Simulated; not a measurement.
**How much do the gradients of RbTh3F13 depend on the method?**

Cell: an entry of the Crystallography Open Database (COD), its atoms then relaxed with PBE in this cell.

```
CELL_PARAMETERS angstrom
8.17600 0.00000 0.00000
0.00000 7.44530 0.00000
0.00000 0.00000 8.64900
ATOMIC_POSITIONS crystal
Rb 0.50000 0.89585 0.69503
Rb 0.50000 0.10415 0.19503
Th 0.00000 0.89176 0.00006
Th 0.00000 0.10824 0.50006
Th 0.74665 0.39684 0.83489
Th 0.74665 0.60316 0.33489
Th 0.25335 0.60316 0.33489
Th 0.25335 0.39684 0.83489
F 0.00000 0.60030 0.45943
F 0.00000 0.39970 0.95943
F 0.00000 0.96711 0.73541
F 0.00000 0.03289 0.23541
F 0.50000 0.77289 0.36897
F 0.50000 0.22711 0.86897
F 0.19675 0.88664 0.45751
F 0.19675 0.11336 0.95751
F 0.80325 0.11336 0.95751
F 0.80325 0.88664 0.45751
F 0.25810 0.82432 0.14337
F 0.25810 0.17568 0.64337
F 0.74190 0.17568 0.64337
F 0.74190 0.82432 0.14337
F 0.69570 0.54897 0.59725
F 0.69570 0.45103 0.09725
F 0.30430 0.45103 0.09725
F 0.30430 0.54897 0.59725
F 0.00000 0.63719 0.17767
F 0.00000 0.36281 0.67767
F 0.82600 0.69628 0.86370
F 0.82600 0.30372 0.36370
F 0.17400 0.30372 0.36370
F 0.17400 0.69628 0.86370
F 0.50000 0.56449 0.84848
F 0.50000 0.43551 0.34848
```

Sites (sets of like atoms) are named by element and the number of their first atom in this list.

First run. The numbers come from a DFT calculation (PBE, plane waves and PAW, scalar-relativistic, 420 eV cutoff, Γ-centred 3×3×3 k-points, Fermi–Dirac smearing 0.02 eV).

```json
{"site": "Rb", "atom": "1", "V_zz (10²¹ V/m²)": "-3.97", "η": "0.45"}
{"site": "Th3", "atom": "3", "V_zz (10²¹ V/m²)": "-18.27", "η": "0.31"}
{"site": "Th5", "atom": "5", "V_zz (10²¹ V/m²)": "-12.94", "η": "0.99"}
{"site": "F9", "atom": "9", "V_zz (10²¹ V/m²)": "5.05", "η": "0.24"}
{"site": "F11", "atom": "11", "V_zz (10²¹ V/m²)": "5.94", "η": "0.20"}
{"site": "F13", "atom": "13", "V_zz (10²¹ V/m²)": "2.72", "η": "0.58"}
{"site": "F15", "atom": "15", "V_zz (10²¹ V/m²)": "5.15", "η": "0.31"}
{"site": "F19", "atom": "19", "V_zz (10²¹ V/m²)": "4.02", "η": "0.88"}
{"site": "F23", "atom": "23", "V_zz (10²¹ V/m²)": "5.59", "η": "0.24"}
{"site": "F27", "atom": "27", "V_zz (10²¹ V/m²)": "-3.38", "η": "0.19"}
{"site": "F29", "atom": "29", "V_zz (10²¹ V/m²)": "5.00", "η": "0.46"}
{"site": "F33", "atom": "33", "V_zz (10²¹ V/m²)": "3.79", "η": "0.97"}
```

Second run. The same atoms and settings, except that the functional is r2SCAN and the cutoff is 500 eV.

Question: What does the second run give?

Answer: 

```
site  atom    V_zz     η  change of V_zz
  Rb     1   -4.18  0.38           -0.21
 Th3     3  -18.78  0.33           -0.51
 Th5     5  -13.17  0.98           -0.23
  F9     9    4.94  0.22           -0.11
 F11    11    5.70  0.23           -0.24
 F13    13    2.60  0.58           -0.12
 F15    15    4.89  0.31           -0.26
 F19    19    3.92  0.85           -0.10
 F23    23    5.35  0.25           -0.24
 F27    27   -3.17  0.22           +0.21
 F29    29    4.76  0.49           -0.24
 F33    33    3.74  0.94           -0.05
```

The largest change of V_zz is on Th3, from -18.27 to -18.78. In per cent, |V_zz| changes by +5 on Rb, +2 to +3 on Th, -6 to -1 on F (all sites that start above 0.5).

Spin–orbit coupling is left out, which shifts gradients on Th by tens of per cent.

Of two timed runs behind this (inputs of 34 atoms), the shorter took 2.5 min of wall time and the longer 3.7 min, on one thread of Intel Xeon Platinum 8559C (Emerald Rapids). Launch command: `dft run input.yaml --threads 1 --pin off --max-ram 3072MiB --backend cpu --events-out ev --progress --plain --runs-dir out`. The hosts were shared, and the program was a development build.
